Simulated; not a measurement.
**TeRh**

```xyz
4
Lattice="3.9900 0.0000 0.0000 -1.9950 3.4554 0.0000 0.0000 0.0000 5.6600" Properties=species:S:1:pos:R:3 pbc="T T T"
Te    0.0000    2.3036    1.4150
Te    1.9950    1.1518    4.2450
Rh    0.0000    0.0000    0.0000
Rh    0.0000    0.0000    2.8300
```

Atom numbers follow the list: Te1, Te2, Rh3, Rh4.

Conventional cell: a = 3.990 Å, b = 3.990 Å, c = 5.660 Å, α = 90.00°, β = 90.00°, γ = 120.00°. Around Te (atom 1) lie 6 Rh at 2.70 Å. Around Rh (atom 3) lie 6 Te at 2.70 Å and 2 Rh at 2.83 Å.

The cell comes from COD entry 9008916, which wasn't checked; take it as a given geometry.

Spin–orbit coupling is left out, though it moves levels of the heavy atoms by tenths of an eV or more.

Methods: DFT, PBE, all-electron LAPW, scalar-relativistic; DFT, PBE, PAW with the program's default frozen-core files, scalar-relativistic.

For LAPW: a Γ-centred 10×10×6 k mesh, Fermi–Dirac smearing of 0.05 eV, basis error target 1 meV/atom, no spin polarisation. PAW takes a cutoff of 420 eV at this cell. The runs share mesh, smearing and spin set-up. Values come from LAPW unless marked.

- Stress xx, yy, zz (compression positive): 6.37, 6.37, 4.77 GPa
- Löwdin charges (with 0.35 e of the cell spilling out of the atomic basis, so their sizes and signs hang on that basis): Te1 0.24, Rh3 -0.07 e
- Density of states at the Fermi level (0.2 eV bin): 2.48 states/eV per cell
- Bader charges (from the PAW run): Te1 +0.24, Rh3 -0.24 e
- Volume per atom: 19.51 Å³

(1) Give the computed value. Band gap.

(2) Give the computed value. Pressure at this cell.

Answers

(1) none: bands cross the Fermi level, a metal.

(2) 58.4 kbar.

Timing: of two timed runs behind this (inputs of 4 atoms), the shorter took 37 s of wall time and the longer 2 min, on one thread of Arm Neoverse V2. Launch command: `dft run input.yaml --threads 1 --pin off --max-ram 4096MiB --backend cpu --events-out ev --progress --plain --runs-dir out`. The hosts were shared with other jobs. The program was a development build.
